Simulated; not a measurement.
**Defects on O sites of ZrO2**

Host: ZrO2 (baddeleyite type, P2_1/c), a cell from the COD. Each run holds one defect in a supercell and relaxes the ions at the host's lattice; DFT with the program (plane waves and PAW, scalar-relativistic, PBE). Charged cells have a uniform background.

| defect | cell charge | atoms in the cell | neighbours in the host (Å) | after relaxing (Å) | change (%) | gap on the mesh (eV) | absolute moment (μB) |
| --- | --- | --- | --- | --- | --- | --- | --- |
| vacancy | +1 | 23 | 3 Zr at 2.05–2.16 | ? | ? | ? | ? |
| vacancy | +2 | 23 | 3 Zr at 2.05–2.16 | 2.17–2.33 | +6.5 | 3.1 | run without spin |
| F for O | +1 | 48 | 3 Zr at 2.05–2.16 | 2.17–2.31 | +6.2 | 3.7 | run without spin |
| Br for O | +1 | 24 | 4 Zr at 2.15–2.27 | 2.34–2.60 | +11.4 | 3.4 | run without spin |

(1) Estimate the withheld values for vacancy (+1).

Answers

(1) after relaxing (Å): 2.10–2.24; change (%): +3.0; gap on the mesh (eV): 0.7; absolute moment (μB): 1.0. The neighbours move outwards in every case. The widest shell is that of Br for O (+1) (+11.4 %), the tightest that of vacancy (+1) (+3.0 %). For vacancy the cell charge alone (+1 or +2) moves the mean distance from 2.15 to 2.23 Å.

The perfect cells hold 24 to 48 atoms, so the defects feel their images, and rows with different cells compare less closely. The atoms started on their sites, so minima off the site may be missed. Runs in which the defect rebuilt its surroundings (a neighbour moved by more than 0.75 Å, or the shell split) are left out, so the table shows the tamer cases.

Cost: 4 timed runs behind this (inputs of 23 to 48 atoms) took 3.2 to 14 min of wall time each, on 1 to 4 threads of various AMD EPYC and Arm Neoverse processors. Launch command of the longest: `dft run input.yaml --threads 1 --pin off --max-ram 3072MiB --backend cpu --events-out ev --progress --plain --runs-dir out`. The machines were shared, and the program was a development build.
